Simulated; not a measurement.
Input and command of a calculation (plane waves; scalar-relativistic PAW potentials unless the input names others):

```yaml
crystal:
  lattice:
    - [2.7446531787, 0.0, 0.0]
    - [-1.3723265894, 2.3769393774, 0.0]
    - [0.0, 0.0, 4.0810613758]
  atoms:
    - { symbol: Li, position: [0.0, 0.0, 0.0] }
    - { symbol: Pd, position: [0.3333333333, 0.6666666667, 0.5] }
basis:
  ecutwfc: 500
kpoints:
  mp_grid: { grid: [18, 18, 10] }
hamiltonian:
  xc: r2scan
scf:
  occupations: { method: gaussian, width: 0.1 }
  convergence: { dr2_threshold: 1.0e-20 }
  max_iter: 50
output:
  forces: true
  eigenvalues: true
  stress: true
relax:
  adjacent_minimum: "off"
  f_tol: 0.01
  max_steps: 30
  cell: { stress_tol: 0.1, fix: [volume] }
```

```bash
dft run input.yaml --threads 1 --pin off --max-ram 2560MiB --backend cpu --events-out ev --progress --plain --runs-dir out
```

Abridged log:
```
Basis set: ecut = 500 eV, 651 PW (Γ), exchange–correlation on 96×96×120 points (64 copies of the dense FFT grid, shifted against one another)
Bands: 15, of which v1, the nominal top of the filled ones, is band 11 counted from 1 (10 counted from 0)
Symmetry: 12 space group operations
k-points: 222 of 3240 (time reversal used)
SCF iter   1: F=—  HF=-7191.673530 eV  |F-HF|=—  |Δ(HF+E_count)|=         —  Δρ=1.63e-2  dr2=8.04e-2  dr2_τ=1.53e-2  ethr=1.77e-3  ⟨swp⟩=5.0  Hψ=16870  notcnv=0
SCF iter   2: F=—  HF=-7191.702516 eV  |F-HF|=—  |Δ(HF+E_count)|=   2.90e-2  Δρ=6.76e-3  dr2=9.74e-3  dr2_τ=1.29e-3  ethr=3.83e-4  ⟨swp⟩=2.2  Hψ=6184  notcnv=0  defer=100
SCF iter   3: F=—  HF=-7191.701378 eV  |F-HF|=—  |Δ(HF+E_count)|=   1.14e-3  Δρ=1.96e-3  dr2=7.39e-4  dr2_τ=7.22e-5  ethr=4.64e-5  ⟨swp⟩=2.6  Hψ=5644  notcnv=0  defer=100
SCF iter   4: F=—  HF=-7191.701475 eV  |F-HF|=—  |Δ(HF+E_count)|=   9.65e-5  Δρ=3.28e-4  dr2=1.75e-5  dr2_τ=2.14e-6  ethr=3.52e-6  ⟨swp⟩=2.6  Hψ=5476  notcnv=0  defer=100
SCF iter   5: F=—  HF=-7191.701499 eV  |F-HF|=—  |Δ(HF+E_count)|=   2.38e-5  Δρ=6.16e-5  dr2=7.23e-7  dr2_τ=4.84e-8  ethr=8.33e-8  ⟨swp⟩=2.6  Hψ=5167  notcnv=0  defer=100
SCF iter   6: F=—  HF=-7191.701501 eV  |F-HF|=—  |Δ(HF+E_count)|=   2.35e-6  Δρ=2.43e-5  dr2=1.71e-7  dr2_τ=7.07e-9  ethr=3.45e-9  ⟨swp⟩=2.1  Hψ=4929  notcnv=0  defer=100
SCF iter   7: F=—  HF=-7191.701501 eV  |F-HF|=—  |Δ(HF+E_count)|=   5.45e-9  Δρ=4.14e-6  dr2=1.16e-8  dr2_τ=4.91e-10  ethr=8.13e-10  ⟨swp⟩=2.2  Hψ=4656  notcnv=0  defer=100
SCF iter   8: F=—  HF=-7191.701501 eV  |F-HF|=—  |Δ(HF+E_count)|=   3.17e-9  Δρ=4.86e-7  dr2=2.74e-11  dr2_τ=2.83e-12  ethr=5.55e-11  ⟨swp⟩=2.0  Hψ=4332  notcnv=0  defer=100
   ...
SCF iter   4: F=—  HF=-7191.701931 eV  |F-HF|=—  |Δ(HF+E_count)|=   2.49e-8  Δρ=3.29e-6  dr2=1.48e-10  dr2_τ=7.77e-10  ethr=4.30e-11  ⟨swp⟩=2.0  Hψ=4339  notcnv=0
SCF iter   5: F=—  HF=-7191.701931 eV  |F-HF|=—  |Δ(HF+E_count)|=   3.13e-8  Δρ=3.66e-7  dr2=1.06e-11  dr2_τ=7.97e-12  ethr=7.04e-13 (applied; sched 1.00e-12)  ⟨swp⟩=2.4  Hψ=5207  notcnv=0
SCF iter   6: F=—  HF=-7191.701931 eV  |F-HF|=—  |Δ(HF+E_count)|=  2.36e-10  Δρ=8.28e-8  dr2=1.01e-12  dr2_τ=2.13e-13  ethr=5.06e-14 (applied; sched 1.00e-12)  ⟨swp⟩=2.2  Hψ=4976  notcnv=0
SCF iter   7: F=—  HF=-7191.701931 eV  |F-HF|=—  |Δ(HF+E_count)|=  1.09e-11  Δρ=1.32e-8  dr2=6.92e-14  dr2_τ=5.00e-15  ethr=4.82e-15 (applied; sched 1.00e-12)  ⟨swp⟩=2.0  Hψ=4658  notcnv=0
SCF iter   8: F=—  HF=-7191.701931 eV  |F-HF|=—  |Δ(HF+E_count)|=  1.82e-12  Δρ=2.68e-9  dr2=3.68e-15  dr2_τ=1.84e-16  ethr=3.29e-16 (applied; sched 1.00e-12)  ⟨swp⟩=2.3  Hψ=4210  notcnv=0
SCF iter   9: F=—  HF=-7191.701931 eV  |F-HF|=—  |Δ(HF+E_count)|=    0.00e0  Δρ=3.21e-10  dr2=4.43e-17  dr2_τ=1.74e-18  ethr=1.75e-17 (applied; sched 1.00e-12)  ⟨swp⟩=2.1  Hψ=4267  notcnv=0
SCF iter  10: F=—  HF=-7191.701931 eV  |F-HF|=—  |Δ(HF+E_count)|=  2.73e-12  Δρ=4.25e-11  dr2=5.95e-19  dr2_τ=3.24e-20  ethr=9.19e-19 (applied; sched 1.00e-12)  ⟨swp⟩=2.3  Hψ=4302  notcnv=0
SCF iter  11: F=-7191.701931 eV  HF=-7191.701931 eV  |F-HF|=5.46e-12  |Δ(HF+E_count)|=  1.82e-12  Δρ=4.23e-12  dr2=2.19e-21  dr2_τ=3.70e-22  ethr=1.00e-12  ⟨swp⟩=1.0  Hψ=7548  notcnv=0
SCF 3 converged in 11 iterations: F = -7191.701931 eV  dr2 = 2.19e-21
SCF converged after 11 iterations
Free energy (F): -7191.701931 eV
Harris-Foulkes:  -7191.701931 eV  (|F-HF|=5.46e-12)
Internal energy: -7191.697860 eV  (E = F + TS)
E sigma→0 (E₀):  -7191.699895 eV
Entropy (-TS):   -0.004071 eV (-2.036 meV/atom)
Fermi energy:    12.296402 eV
--- Forces (eV/Å), atoms counted from 1 ---
  atom   1  Li     0.00000000     0.00000000     0.00000000
  atom   2  Pd     0.00000000     0.00000000     0.00000000
--- Stress (GPa, compression-positive) ---
        2.801021       0.000000       0.000000
        0.000000       2.801021       0.000000
        0.000000       0.000000       2.686254
  P = ⅓ Tr σ = 2.7628 GPa (27.628 kbar)
--- Relaxed structure (2 steps of the walk, 2 accepted, 1 SCFs on fresh bases) ---
  F+E_penalty+E_count = -7191.70193108 eV   max|allowed force component| = 1.735e-17 eV/Å   (the final SCF, on the basis selected at the relaxed cell)
  cell:  # Å, volume = 26.6243 Å³
    - [2.75082495, 0.0, 0.0]
    - [-1.37541247, 2.38228428, 0.0]
    - [0.0, 0.0, 4.06276931]
  atoms:
    - { symbol: Li, position: [0.0, 0.0, 0.0] }
    - { symbol: Pd, position: [0.33333333, 0.66666666, 0.5] }
```

One setting here is needlessly strict: a threshold far tighter than needed (scf.convergence.dr2_threshold: not typed → 1e-20). It leaves the result as it was and can only cost iterations: the run converged in 40 SCF iterations over all its steps (reference: 17) with an energy at zero smearing within 0.01 meV/atom of the reference's, pressure 2.76 GPa, largest force 0.000 eV/Å, no gap on the mesh. A reference run from the same start on usual settings converged, and the end of its own relaxation has pressure 2.76 GPa, largest force 0.000 eV/Å, no gap on the mesh (its cell was held, or driven to that pressure on purpose).

The run took 45 s on 1 thread of Intel(R) Xeon(R) Platinum 8488C (Sapphire Rapids) (shared host), peak memory 0.56 GiB.